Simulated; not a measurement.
# WS2: clamped-ion strain scan

These are results of DFT PBEsol, scalar-relativistic, plane waves, PAW, not measurements. The runs took a 420 eV cutoff, a Γ-centred 12×12×2 mesh and Gaussian smearing (0.05 eV). Spin–orbit coupling is left out, which matters for the heavy elements here. No spin polarisation. Energies are free energies at this smearing, counted from the undisturbed cell; pressure is positive in compression.

Reference structure (relaxed at this level; this form isn't the usual structure):

```
CELL_PARAMETERS angstrom
3.14578 0.00000 0.00000
-1.57289 2.72432 0.00000
0.00000 0.00000 16.95342
ATOMIC_POSITIONS crystal
W 0.33333 0.66667 0.00000
S 0.66667 0.33333 0.90758
S 0.66667 0.33333 0.09242
```

The cell holds layers and no dispersion correction was added, so their binding is poorly described.

The cell is strained by ε times the Voigt pattern (0, 1, 0, 0, 0, 0) (xx, yy, zz, yz, xz, xy; engineering shear) with fractional coordinates fixed.

Task: Over the sampled range (-0.0200 to 0.0200), is the undisturbed cell the lowest point?

Result: Yes, every other sampled point lies higher.

Task: Does the gap on the k-mesh survive along the scan?

Result: It is 1.94 eV at the start and stays between 1.82 and 2.01 eV.

The scan:

| ε | ΔE (meV/atom) |
| --- | --- |
| -0.0200 | 6.9 |
| -0.0150 | 3.8 |
| -0.0100 | 1.7 |
| -0.0050 | 0.4 |
| 0.0000 | 0.0 |
| 0.0050 | 0.4 |
| 0.0100 | 1.6 |
| 0.0150 | 3.6 |
| 0.0175 | 4.9 |
| 0.0200 | 6.3 |

Time and hardware: 10 of the runs behind this (PBEsol single point; inputs of 3 atoms) took 6.4 to 20 s of wall time each (median 14 s), on 1 to 2 threads of Arm Neoverse V1 or Arm Neoverse V2. Launch command of the longest: `dft run input.yaml --threads 1 --pin off --max-ram 2560MiB --backend cpu --events-out ev --progress --plain --runs-dir out`. The hosts were shared with other jobs. The program was a development build.
